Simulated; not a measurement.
Crystal: ZrB.

```
Zr B
1.0
     0.00000    2.32500    2.32500
     2.32500    0.00000    2.32500
     2.32500    2.32500    0.00000
Zr B
1 1
Direct
  0.00000 0.00000 0.00000
  0.50000 0.50000 0.50000
```

* Program: an electronic-structure code
* Task: relaxation of cell and atoms
* Functional: PBE
* Potentials or basis: built-in PAW
* Cutoff: 420 eV (not typed: the program's choice for these potentials)
* k mesh: 10 × 10 × 10
* Occupations: fermi-dirac, width 0.05 eV
* Spin: no spin polarisation

At the start: volume 12.57 Å³/atom.

How do energy, volume and symmetry change on relaxing?

It ends after 7 steps and the volume is 14.74 Å³/atom (+17.3 %); space group Fm-3m (No. 225, to 0.05 Å).

The path:
| step | energy change (eV) | largest force (eV/Å) | volume (Å³) |
| --- | --- | --- | --- |
| 1 | 0.0000 | 0.0000 | 25.14 |
| 2 | -0.4043 | 0.0000 | 28.99 |
| 3 | -0.4076 | 0.0000 | 29.36 |
| 4 | -0.4077 | 0.0000 | 29.45 |
| 5 | -0.4121 | 0.0000 | 29.45 |
| 6 | -0.4121 | 0.0000 | 29.48 |
| 7 | -0.4121 | 0.0000 | 29.48 |

Final structure:
```
CELL_PARAMETERS angstrom
0.00000 2.45187 2.45187
2.45187 0.00000 2.45187
2.45187 2.45187 0.00000
ATOMIC_POSITIONS crystal
Zr 0.00000 0.00000 0.00000
B 0.50000 0.50000 0.50000
```

Caveat: the volume moved by over 15 %; the plane-wave basis is chosen anew once the cell has moved, so the energies of steps on either side of that aren't comparable.

Timing: the PBE cell relaxation behind this (2 atoms in its input) needed 5.9 s of wall time on 2 threads of Intel Xeon Platinum 8259CL (Skylake/Cascade Lake), with a peak memory of 0.38 GiB. The command was `dft run input.yaml --threads 2 --pin off --max-ram 5632MiB --backend cpu --events-out ev --progress --plain --runs-dir out`. The host was shared, and the program was a development build.
